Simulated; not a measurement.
Energy ranking of VH2 structures

These are results of an electronic-structure code, DFT PBE, scalar-relativistic, plane waves, PAW, not measurements. All cells share a 420 eV cutoff and Γ-centred k meshes spaced at most 0.3 Å⁻¹ (0.19 for metals, 2π included).

Temperature and zero-point effects are left out. Only the structures computed here compete, so a lower one can exist. For metals, differences of a few meV/atom aren't resolved. No dispersion correction is applied, so the spacing between layers, chains or molecules is poorly fixed, and with it the volume and density (VH2 P6_3/mmc). No run is spin-polarised.

```
#                             started from         space group  atoms  V (Å³/atom)  ΔE (meV/atom)  gap on mesh (eV)
1                            database cell     Fm-3m (No. 225)      3          6.2              0              0.00
2                              rutile type  P4_2/mnm (No. 136)      6          7.2            243              0.00
3                             anatase type  I4_1/amd (No. 141)      6          8.3            304              0.00
4  sites of a reported MgGa2 cell, changed  P6_3/mmc (No. 194)      6         11.0            313              0.00
```

The lowest structure: Space group Fm-3m (No. 225), cubic, a = 4.210 Å. Around V lie 8 H at 1.82 Å; around H lie 4 V at 1.82 Å and 6 H at 2.10 Å. Its energy against the elements is -0.21 eV/atom. Energies over the elements count from the lowest elemental structures computed at the same level (H₂ as a molecule), with no empirical corrections.

```xyz
3
Lattice="0.0000 2.1049 2.1049 2.1049 0.0000 2.1049 2.1049 2.1049 0.0000" Properties=species:S:1:pos:R:3 pbc="T T T"
V     0.0000    0.0000    0.0000
H     1.0525    1.0525    1.0525
H     3.1574    3.1574    3.1574
```

The second: Space group P4_2/mnm (No. 136), tetragonal, a = 3.953 Å, c = 2.776 Å. V has 6 H at 1.74–1.75 Å; H is coordinated by 3 V at 1.74–1.75 Å.

Cost: 11 of the runs behind this took 1.7 to 66 s of wall time each (median 8.2 s), on 1 to 4 threads of various AMD EPYC, Arm Neoverse and Intel Xeon processors (where recorded). Of these: PBE relaxation (2 atoms), 9.1 s on one thread; PBE cell relaxation (8 runs), 1.7 to 66 s each on 1 to 4 threads. Launch command of the longest: `dft run input.yaml --threads 1 --pin off --max-ram 2560MiB --backend cpu --events-out ev --progress --plain --runs-dir out`. This isn't a like-for-like benchmark. Some hosts were shared, so the times are rough. The program was a development build.
